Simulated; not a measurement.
PtS:

```
CELL_PARAMETERS angstrom
3.49446 0.00000 0.00000
0.00000 3.49446 0.00000
0.00000 0.00000 6.11629
ATOMIC_POSITIONS crystal
Pt 0.00000 0.50000 0.00000
Pt 0.50000 0.00000 0.50000
S 0.00000 0.00000 0.25000
S 0.00000 0.00000 0.75000
```

The cell comes from a database or a generator and needn't be the stable form of this composition.

| Property | Result |
| --- | --- |
| Program | unnamed code |
| Task | relaxation of cell and atoms |
| Functional | PBE |
| Potentials or basis | built-in PAW |
| Cutoff | 420 eV (not typed: the program's choice for these potentials) |
| k mesh | 8 × 8 × 5 |
| Occupations | fermi-dirac, width 0.05 eV |
| Spin | no spin polarisation |

At the start: volume 18.67 Å³/atom.

Where does the relaxation end?

It ends after 4 steps and the volume is 19.06 Å³/atom (+2.1 %); space group P4_2/mmc (No. 131, to 0.05 Å).

The path:
```tsv
step	energy change (eV)	largest force (eV/Å)	volume (Å³)
1	0.0000	0.0000	74.69
2	-0.0117	0.0000	76.41
3	-0.0122	0.0000	76.24
4	-0.0126	0.0000	76.24
```

Final structure:
```
Pt S
1.0
     3.53175    0.00000    0.00000
     0.00000    3.53175    0.00000
     0.00000    0.00000    6.11213
Pt S
2 2
Direct
  0.00000 0.50000 0.00000
  0.50000 0.00000 0.50000
  0.00000 0.00000 0.25000
  0.00000 0.00000 0.75000
```

Caveat: the plane-wave basis is chosen anew once the cell has moved, so the energies of steps on either side of that aren't comparable.

Run time: the PBE cell relaxation behind this (4 atoms in its input) took 7.1 s of wall time on 2 threads of Intel Xeon Platinum 8488C (Sapphire Rapids), with a peak memory of 0.45 GiB. The command was `dft run input.yaml --threads 2 --pin off --max-ram 5632MiB --backend cpu --events-out ev --progress --plain --runs-dir out`. The host was shared, so the time is rough. The program was a development build.
